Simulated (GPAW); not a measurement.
# SiC (Moissanite 3C) (F-43m) in GPAW: further runs, part 2 of 3

GPAW 26.7.0.

## 3. One-shot levels of the hybrid HSE06, LDA

The input, run.py:

```python
import numpy as np
import spglib
from ase import Atoms
from ase.dft.bandgap import bandgap
from ase.io import read, write
from ase.units import GPa
from gpaw import GPAW, PW
from gpaw.hybrids import NonSelfConsistentHybridXCCalculator
from gpaw.hybrids.energy import non_self_consistent_energy

atoms = read('SiC.cif')
cell, positions, numbers = spglib.find_primitive(
    (atoms.cell[:], atoms.get_scaled_positions(), atoms.numbers), symprec=1e-4)
atoms = Atoms(numbers, cell=cell, scaled_positions=positions, pbc=True)

calc = GPAW(mode=PW(600),
            xc='LDA',
            kpts={'size': (6, 6, 6), 'gamma': True},
            occupations={'name': 'fermi-dirac', 'width': 0.05},
            nbands=13,
            convergence={'density': 1e-05, 'energy': 1e-05, 'bands': 9, 'eigenstates': 1e-07},
            maxiter=150,
            txt='gpaw.txt')
atoms.calc = calc
energy = atoms.get_potential_energy()
forces = atoms.get_forces()
stress = atoms.get_stress()
calc.write('gs.gpw')
write('result.traj', atoms)
print(f'Energy: {energy:.6f} eV')
print('Forces (eV/A):')
print(forces.round(4))
print('Stress (GPa):', (stress / GPa).round(3))
print('Fermi level:', round(calc.get_fermi_level(), 4), 'eV')
print(f'Gap: {bandgap(calc)[0]:.4f} eV, direct: {bandgap(calc, direct=True)[0]:.4f} eV')

for xc in ['HSE06', 'B3LYP', 'YS-PBE0']:
    e = non_self_consistent_energy(calc, xc).sum()
    print(f'{xc} energy on these orbitals: {e:.6f} eV')
    nsc = NonSelfConsistentHybridXCCalculator.from_dft_calculation(
        calc.dft, xc, log=f'levels-{xc}.txt')
    dft_skn, hyb_skn = nsc.calculate(calc.dft.ibzwfs, 0, 9)
    np.savetxt(f'levels-{xc}.dat', hyb_skn.reshape((-1, hyb_skn.shape[-1])), fmt='%.4f')
```

The input, SiC.cif:

```cif
data_SiC
_cell_length_a 4.35800000
_cell_length_b 4.35800000
_cell_length_c 4.35800000
_cell_angle_alpha 90.00000000
_cell_angle_beta 90.00000000
_cell_angle_gamma 90.00000000
_space_group_name_H-M_alt 'F-43m'
_space_group_name_Hall 'F -4 2 3'
_space_group_IT_number 216
loop_
_space_group_symop_operation_xyz
'x,y,z'
'y,-x,-z'
'-x,-y,z'
'-y,x,-z'
'x,-y,-z'
'y,x,z'
'-x,y,-z'
'-y,-x,z'
'z,x,y'
'-z,y,-x'
'z,-x,-y'
'-z,-y,x'
'-z,x,-y'
'z,y,x'
'-z,-x,y'
'z,-y,-x'
'y,z,x'
'-x,-z,y'
'-y,z,-x'
'x,-z,-y'
'-y,-z,x'
'x,z,y'
'y,-z,-x'
'-x,z,-y'
'x,y+1/2,z+1/2'
'y,-x+1/2,-z+1/2'
'-x,-y+1/2,z+1/2'
'-y,x+1/2,-z+1/2'
'x,-y+1/2,-z+1/2'
'y,x+1/2,z+1/2'
'-x,y+1/2,-z+1/2'
'-y,-x+1/2,z+1/2'
'z,x+1/2,y+1/2'
'-z,y+1/2,-x+1/2'
'z,-x+1/2,-y+1/2'
'-z,-y+1/2,x+1/2'
'-z,x+1/2,-y+1/2'
'z,y+1/2,x+1/2'
'-z,-x+1/2,y+1/2'
'z,-y+1/2,-x+1/2'
'y,z+1/2,x+1/2'
'-x,-z+1/2,y+1/2'
'-y,z+1/2,-x+1/2'
'x,-z+1/2,-y+1/2'
'-y,-z+1/2,x+1/2'
'x,z+1/2,y+1/2'
'y,-z+1/2,-x+1/2'
'-x,z+1/2,-y+1/2'
'x+1/2,y,z+1/2'
'y+1/2,-x,-z+1/2'
'-x+1/2,-y,z+1/2'
'-y+1/2,x,-z+1/2'
'x+1/2,-y,-z+1/2'
'y+1/2,x,z+1/2'
'-x+1/2,y,-z+1/2'
'-y+1/2,-x,z+1/2'
'z+1/2,x,y+1/2'
'-z+1/2,y,-x+1/2'
'z+1/2,-x,-y+1/2'
'-z+1/2,-y,x+1/2'
'-z+1/2,x,-y+1/2'
'z+1/2,y,x+1/2'
'-z+1/2,-x,y+1/2'
'z+1/2,-y,-x+1/2'
'y+1/2,z,x+1/2'
'-x+1/2,-z,y+1/2'
'-y+1/2,z,-x+1/2'
'x+1/2,-z,-y+1/2'
'-y+1/2,-z,x+1/2'
'x+1/2,z,y+1/2'
'y+1/2,-z,-x+1/2'
'-x+1/2,z,-y+1/2'
'x+1/2,y+1/2,z'
'y+1/2,-x+1/2,-z'
'-x+1/2,-y+1/2,z'
'-y+1/2,x+1/2,-z'
'x+1/2,-y+1/2,-z'
'y+1/2,x+1/2,z'
'-x+1/2,y+1/2,-z'
'-y+1/2,-x+1/2,z'
'z+1/2,x+1/2,y'
'-z+1/2,y+1/2,-x'
'z+1/2,-x+1/2,-y'
'-z+1/2,-y+1/2,x'
'-z+1/2,x+1/2,-y'
'z+1/2,y+1/2,x'
'-z+1/2,-x+1/2,y'
'z+1/2,-y+1/2,-x'
'y+1/2,z+1/2,x'
'-x+1/2,-z+1/2,y'
'-y+1/2,z+1/2,-x'
'x+1/2,-z+1/2,-y'
'-y+1/2,-z+1/2,x'
'x+1/2,z+1/2,y'
'y+1/2,-z+1/2,-x'
'-x+1/2,z+1/2,-y'
loop_
_atom_site_label
_atom_site_type_symbol
_atom_site_symmetry_multiplicity
_atom_site_Wyckoff_symbol
_atom_site_fract_x
_atom_site_fract_y
_atom_site_fract_z
_atom_site_occupancy
Si1 Si 4 a 0.0000000000 0.0000000000 0.0000000000 1
C1 C 4 c 0.2500000000 0.2500000000 0.2500000000 1
```

Potentials or basis: the program's PAW data sets (release 1.2.1) made for this functional, pw.

The run is started by

```bash
OMP_NUM_THREADS=1 python run.py
```

gpaw.txt:

```text
__  _  _
 | _ |_)|_||  |
 |__||  | ||/\| - 26.7.0

Input parameters:
  mode=PW(ecut=600.0),
  convergence={'density': 1e-05, 'energy': 1e-05, 'bands': 9, 'eigenstates': 1e-07},
  kpts=MonkhorstPack(size=(6, 6, 6), gamma=True),
  maxiter=150,
  nbands=13,
  occupations=Occupations(name='fermi-dirac', width=0.05),
  xc=XC(name='LDA')

Diagonalizing LCAO Hamiltonian
Converting LCAO to pw mode

           C
       Si

Atoms  # Å, Bohr magnetons
|   | symbol |        x |        y |        z |    initial magnetic moments |
|---|--------|----------|----------|----------|-----------------------------|
| 0 |     Si | 0.000000 | 0.000000 | 0.000000 | ( 0.0000,  0.0000,  0.0000) |
| 1 |      C | 1.089500 | 1.089500 | 1.089500 | ( 0.0000,  0.0000,  0.0000) |

Unit cell  # Å
| periodic |        x |        y |        z |  lengths |    angles |
|----------|----------|----------|----------|----------|-----------|
|      yes | 0.000000 | 2.179000 | 2.179000 | 3.081571 | 60.000000 |
|      yes | 2.179000 | 0.000000 | 2.179000 | 3.081571 | 60.000000 |
|      yes | 2.179000 | 2.179000 | 0.000000 | 3.081571 | 60.000000 |

Number of symmetries: 24
Symmetry operations  # r_c * U_cc + t_c -> r_c
|    | kind |            matrix            |
|----|------|------------------------------|
|  0 |  E   |  1, 0, 0,  0, 1, 0,  0, 0, 1 |
|  1 |  σ   |  1, 0, 0,  0, 0, 1,  0, 1, 0 |
|  2 |  σ   |  1, 0,-1,  0, 1,-1,  0, 0,-1 |
|  3 |  C3  |  1, 0,-1,  0, 0,-1,  0, 1,-1 |
|  4 |  C3  |  1,-1, 0,  0,-1, 1,  0,-1, 0 |
|  5 |  σ   |  1,-1, 0,  0,-1, 0,  0,-1, 1 |
|  6 |  σ   |  0, 1, 0,  1, 0, 0,  0, 0, 1 |
|  7 |  C3  |  0, 1, 0,  0, 0, 1,  1, 0, 0 |
|  8 |  C2  |  0, 1,-1,  1, 0,-1,  0, 0,-1 |
|  9 |  S4  |  0, 1,-1,  0, 0,-1,  1, 0,-1 |
| 10 |  C3  |  0, 0, 1,  1, 0, 0,  0, 1, 0 |
| 11 |  σ   |  0, 0, 1,  0, 1, 0,  1, 0, 0 |
| 12 |  S4  |  0, 0,-1,  1, 0,-1,  0, 1,-1 |
| 13 |  C3  |  0, 0,-1,  0, 1,-1,  1, 0,-1 |
| 14 |  S4  |  0,-1, 1,  1,-1, 0,  0,-1, 0 |
| 15 |  C2  |  0,-1, 1,  0,-1, 0,  1,-1, 0 |
| 16 |  C3  |  0,-1, 0,  1,-1, 0,  0,-1, 1 |
| 17 |  S4  |  0,-1, 0,  0,-1, 1,  1,-1, 0 |
| 18 |  S4  | -1, 1, 0, -1, 0, 1, -1, 0, 0 |
| 19 |  C3  | -1, 1, 0, -1, 0, 0, -1, 0, 1 |
| 20 |  C3  | -1, 0, 1, -1, 1, 0, -1, 0, 0 |
| 21 |  S4  | -1, 0, 1, -1, 0, 0, -1, 1, 0 |
| 22 |  σ   | -1, 0, 0, -1, 1, 0, -1, 0, 1 |
| 23 |  C2  | -1, 0, 0, -1, 0, 1, -1, 1, 0 |

BZ-sampling:
  Number of BZ points: 216
  Number of IBZ points: 16

  Monkhorst-Pack size: [6, 6, 6]
  Monkhorst-Pack shift: [0.08333333333333333, 0.08333333333333333, 0.08333333333333333]

K-points  # in reciprocal-cell coordinates
|     |                                coordinates |     weight |
|-----|--------------------------------------------|------------|
|   0 | (  0.00000000,   0.00000000,   0.00000000) | 0.00462963 |
|   1 | (  0.16666667,   0.16666667,   0.00000000) | 0.02777778 |
|   2 | (  0.16666667,   0.16666667,   0.16666667) | 0.03703704 |
|   3 | (  0.33333333,   0.16666667,   0.16666667) | 0.05555556 |
|   4 | (  0.33333333,   0.33333333,  -0.33333333) | 0.05555556 |
|   5 | (  0.33333333,   0.33333333,   0.00000000) | 0.02777778 |
|   6 | (  0.33333333,   0.33333333,   0.16666667) | 0.11111111 |
|   7 | (  0.33333333,   0.33333333,   0.33333333) | 0.03703704 |
|   8 | (  0.50000000,   0.33333333,  -0.33333333) | 0.11111111 |
|   9 | (  0.50000000,   0.33333333,  -0.16666667) | 0.05555556 |
| ... |                                            |            |
|  15 | (  0.50000000,   0.50000000,   0.50000000) | 0.01851852 |

Plane wave coefficients: 701
Cutoff: 600.0 eV

Spin-components: 1 (collinear spins)
Bands:           13
Projectors:      10
Spin-degeneracy: 2
Datatype:        complex128

Parallelization:
  kpt:    1
  domain: 1
  band:   1

Density:
  Valence electrons: 8.0
  Components: 1
  Grid points: [18 18 18]
  Charge: 0.0  # |e|

Potential:
  Grid points: [18 18 18]

species:
  Si:
    name:    Silicon
    Z:       14.0
    valence: 4
    core:    10
    charge:  0.0  # [|e|]
    compensation charges:
      type: gauss
      rc: 0.33  # [Å]
      lmax: 2
    cutoffs:
      filter: 1.86  # [Å]
      core: 2.06  # [Å]
    projectors
    | kind |    occ | energy [eV] | rcut [Å] |
    |------|--------|-------------|----------|
    |   3s |  2.000 |     -10.878 |    1.058 |
    |   3p |  2.000 |      -4.162 |    1.058 |
    |    s |        |      16.334 |    1.058 |
    |    p |        |      23.049 |    1.058 |
    |    d |        |       0.000 |    1.058 |

    Using partial waves for Si as LCAO basis

  C:
    name:    Carbon
    Z:       6.0
    valence: 4
    core:    2
    charge:  0.0  # [|e|]
    compensation charges:
      type: gauss
      rc: 0.20  # [Å]
      lmax: 2
    cutoffs:
      filter: 1.14  # [Å]
      core: 1.14  # [Å]
    projectors
    | kind |    occ | energy [eV] | rcut [Å] |
    |------|--------|-------------|----------|
    |   2s |  2.000 |     -13.639 |    0.635 |
    |   2p |  2.000 |      -5.414 |    0.635 |
    |    s |        |      13.573 |    0.635 |
    |    p |        |      21.797 |    0.635 |
    |    d |        |       0.000 |    0.635 |

    Using partial waves for C as LCAO basis

Reference energy: -8877.515721  # eV

eigensolver:
  PPCG
  Converge bands: 9
  niter=2

density mixing:
  MSR1-Mixer
  Pratt-step length: 0.05
  Maximum mixing coefficient: 0.75
  Old densities: 10
  SVD Regularization: 0.005
  Good broyden scale: 1.0
  Trust region scale: 1.0
  Backstep threshold: 4.0
  History deletion threshold: 6.0
  Fourier metric: weight=20.0, sigma=0.015

occupation numbers:
  Fermi-Dirac:
    width: 0.0500  # eV

poisson solver:
  ecut: 4800.0  # eV

xc functional:
  name: None

convergence criteria:
- Maximum integral of absolute [dens]ity change: 1e-05 electrons / valence electron
- Maximum [total energy] change in last 3 cyles: 1e-05 eV / valence electron
- Maximum integral of absolute [eigenst]ate change: 1e-07 eV^2 / valence electron
maximum number of iterations: 150

SCF iterations
|iter     | |      energy | eigst |  dens |
|---------|-|-------------|-------|-------|
|iter:   1| |  -18.359777 | +1.87 |       |
|iter:   2| |  -17.956554 | +0.66 | -0.56 |
|iter:   3| |  -16.586182 | -0.58 | -0.60 |
|iter:   4| |  -16.579315 | -2.73 | -1.33 |
|iter:   5| |  -16.579918 | -3.34 | -1.71 |
|iter:   6| |  -16.579972 | -5.14 | -2.63 |
|iter:   7| |  -16.579974c| -6.51 | -3.40 |
|iter:   8| |  -16.579974c| -7.01c| -4.19 |
|iter:   9| |  -16.579974c| -8.14c| -5.55c|

Converged in 9 steps
Energy contributions relative to reference atoms: (reference = -8877.515721)

Energy contributions:
  Kinetic:          16.466994
  Coulomb:         -13.849864
  Zero:             -0.017608
  External:          0.000000
  Xc:              -19.179497
  Entropy:          -0.000000
  Spinorbit:         0.000000
  ----------------------------
  Free energy:     -16.579974
  Extrapolated:    -16.579974

dipole moment: (-10.794811, -10.794811, -10.794811)  # |e|*Ang

Fermi level: 8.675
Eigenvalues  # (at kpt = [0.000, 0.000, 0.000])
| band index |      eig [eV] | occ [0-2] |
|------------|---------------|-----------|
|          0 |        -7.309 |     2.000 |
|          1 |         8.022 |     2.000 |
|          2 |         8.022 |     2.000 |
|          3 |         8.022 |     2.000 |
|          4 |        14.357 |     0.000 |
|          5 |        15.218 |     0.000 |
|          6 |        15.218 |     0.000 |
|          7 |        15.218 |     0.000 |
|          8 |        22.502 |     0.000 |
|          9 |        22.502 |     0.000 |
|         10 |        24.185 |     0.000 |
|         11 |        25.242 |     0.000 |
|         12 |        25.242 |     0.000 |

Gap: 1.306 eV
Transition (v -> c):
  (s=0, k=0, n=3, [0.00, 0.00, 0.00]) -> (s=0, k=12, n=4, [0.50, 0.50, 0.00])
Direct/indirect transitions are different
Direct gap: 4.504 eV
Transition at: (s=0, k=12, n=3, [0.50, 0.50, 0.00])

Forces  # eV/Ang
|        x |        y |        z |
|----------|----------|----------|
| -0.00000 | -0.00000 | -0.00000 |  # Si   0
|  0.00000 |  0.00000 |  0.00000 |  # C    1

Stress tensor  # eV/Ang^3
|         x |         y |        z |
|-----------|-----------|----------|
|  0.019008 | -0.000000 | 0.000000 |
| -0.000000 |  0.019008 | 0.000000 |
|  0.000000 |  0.000000 | 0.019008 |

# Writing to gs.gpw (mode='')
```

Run time: 2.5 min. Hardware: 1 thread of Intel Xeon 6975P-C (Granite Rapids), shared host; peak memory 0.31 GiB.

Results:

- Free energy: -16.5800 eV
- Pressure: -3.0 GPa
- Band gap on the k mesh: 1.31 eV, indirect (least direct gap 4.50 eV)
- Band gap of the one-shot hybrid: 2.32 eV
- Direct band gap of the one-shot hybrid: 5.80 eV

Levels at points of the mesh, in eV from the valence-band top:
```csv
k point,band 2,band 3,band 4,band 5,band 6,band 7
"(0.00, 0.00, 0.00)",0.00,0.00,0.00,6.33,7.20,7.20
"(0.50, 0.50, 0.00)",-7.82,-3.20,-3.20,1.31,4.18,13.84
"(0.50, 0.50, 0.50)",-8.57,-1.06,-1.06,5.39,7.13,7.13
```

Band gaps from one-shot exact exchange on these states (eV): hse06 2.32, b3lyp 3.15, ys_pbe0 2.87

Caveat: the k mesh is coarse; the cutoff is short for stress and forces, so pressures can be off by a GPa or more; energy and the plain gap are those of the semilocal run; the hybrids' values are one shot on its orbitals and mesh.

[end of part 2 of 3]
